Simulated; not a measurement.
**NaBS₂O₈: field gradients at two levels of theory**

Cell: a computed structure from the Materials Project (it need not be an observed phase), atoms as given.

Space group P2/c (No. 13); a = 5.5528, b = 7.6875, c = 7.8860 Å, β = 108.67°.

```csv
site,Wyckoff,site symmetry,x,y,z
Na,2f,2,0.5000,0.5670,0.7500
B,2e,2,0.0000,0.9581,0.2500
S,4g,1,0.1298,0.2232,0.4962
O9,4g,1,0.8732,0.2850,0.4176
O13,4g,1,0.1788,0.0609,0.3940
O17,4g,1,0.1736,0.1538,0.6877
O21,4g,1,0.3349,0.3434,0.5107
```

One atom of each set is listed.

First run. All values are calculated (DFT, PBE, plane waves and PAW, scalar-relativistic, 420 eV cutoff, Γ-centred 5×3×4 k-points, Fermi–Dirac smearing 0.02 eV), not measured.

```tsv
site	V_zz (10²¹ V/m²)	η
Na	-0.69	0.15
B	0.31	0.25
S	-5.80	0.64
O9	12.46	0.05
O13	16.08	0.36
O17	15.83	0.41
O21	12.91	0.13
```

Second run. The same atoms and settings, except that the functional is r2SCAN and the cutoff is 500 eV.

Task: What does the second run give?

Result: 

```tsv
site	V_zz	η	change of V_zz
Na	-0.71	0.16	-0.02
B	0.30	0.28	-0.01
S	-6.19	0.64	-0.39
O9	12.86	0.05	+0.40
O13	16.47	0.36	+0.39
O17	16.23	0.41	+0.40
O21	13.37	0.13	+0.46
```

The largest change of V_zz is on O21, from 12.91 to 13.37. In per cent, |V_zz| changes by +4 on Na, +7 on S, +2 to +4 on O (all sites that start above 0.5).

For the first run: The largest force is 0.3 eV/Å, so the atoms aren't at the calculated equilibrium and relaxing them would move these values.
For the second run: The largest force is 0.5 eV/Å, so the atoms aren't at the calculated equilibrium and relaxing them would move these values.

Run times: of two timed runs behind this (inputs of 24 atoms), the shorter took 47 s of wall time and the longer 90 s, on one thread of Intel Xeon Platinum 8375C (Ice Lake). Launch command: `dft run input.yaml --threads 1 --pin off --max-ram 2560MiB --backend cpu --events-out ev --progress --plain --runs-dir out`. The hosts were shared, and the program was a development build.
